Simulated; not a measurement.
## TiRu

```
Ti Ru
1.0
     3.06957    0.00000    0.00000
     0.00000    3.06957    0.00000
     0.00000    0.00000    3.06957
Ti Ru
1 1
Direct
  0.00000 0.00000 0.00000
  0.50000 0.50000 0.50000
```

Atom numbers follow the list: Ti1, Ru2.

The cell is the one relaxed in the Materials Project (mp-592), not relaxed further here; entries there can be hypothetical.

Levels of theory: DFT, PBEsol, all-electron LAPW, scalar-relativistic; DFT, PBEsol, PAW with the program's default frozen-core files, scalar-relativistic.

For LAPW: a Γ-centred 11×11×11 k mesh, Fermi–Dirac smearing of 0.05 eV, basis error target 0.25 meV/atom, no spin polarisation. PAW takes a cutoff of 420 eV at this cell (files made with PBE, cores remade for this functional). The runs share mesh, smearing and spin set-up. Values come from LAPW unless marked.

```json
{
  "Density of states at the Fermi level (0.2 eV bin)": "0.50 states/eV per cell",
  "Löwdin charges (with 0.20 e of the cell spilling out of the atomic basis, so their sizes and signs hang on that basis)": "Ti1 0.39, Ru2 -0.19 e",
  "Band gap": "none: bands cross the Fermi level, a metal",
  "Volume per atom": "97.6 bohr³"
}
```

(1) Pressure at this cell: what does the calculation give?

(2) Give the computed value. Bader charges (from the PAW run).

Answers

(1) -5.17 GPa.

(2) Ti1 +1.30, Ru2 -1.30 e.

Of two timed runs behind this (inputs of 2 atoms), the shorter took 17 s of wall time and the longer 33 s, on one thread (processor not recorded). Launch command: `dft run input.yaml --threads 1 --pin off --max-ram 2048MiB --backend cpu --events-out ev --progress --plain --runs-dir out`. The program was a development build.
